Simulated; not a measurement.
Runs of the program on CaCl2. The structure is tetragonal, space group P4_2/mnm (No. 136). Conventional cell: a = 6.405 Å, b = 6.405 Å, c = 4.184 Å, α = 90.00°, β = 90.00°, γ = 90.00°. Ca (site symmetry mmm) has 6 Cl at 2.75 Å as nearest neighbours. Around Cl (site symmetry m2m) lie 3 Ca at 2.75 Å. The cell comes from a database or a generator and needn't be the stable form of this composition.

```csv
level,cutoff (eV),gap on the mesh (eV),pressure (GPa),relaxed volume (Å³/atom)
BLYP+D4,420,(c),0.0,28.21
r2SCAN,500,5.92,0.0,(a)
BLYP,420,5.24,0.0,30.24
BLYP+D3(BJ),420,5.30,0.0,(b)
```

Alike in all rows: task relaxation of cell and atoms; potentials or basis built-in PAW; no spin polarisation; cell relaxed; k mesh 3 × 3 × 5; smearing fermi-dirac 0.05 eV.

Task: Fill in the values left out.

Result: (a) 28.45; (b) 27.75; (c) 5.29.

Caveats: odd divisions of the mesh miss points on the zone boundary, where band edges often lie, so the gap on the mesh can be too wide; the plane-wave basis is chosen anew once the cell has moved, so the energies of steps on either side of that aren't comparable; the PAW data sets come from PBE, with cores solved anew for the run's functional, which leaves a small shift of forces and pressure.

A k mesh can miss the band edges.

Wall time of the runs with 6 atoms in the input: BLYP+D3(BJ) cell relaxation, 6.7 s; BLYP+D4 cell relaxation, 6.8 s; BLYP cell relaxation, 9.4 s; r2SCAN cell relaxation, 13 s. They ran on 2 threads of Arm Neoverse V2. This isn't a like-for-like benchmark. The hosts were shared, so the times are rough. The program was a development build.
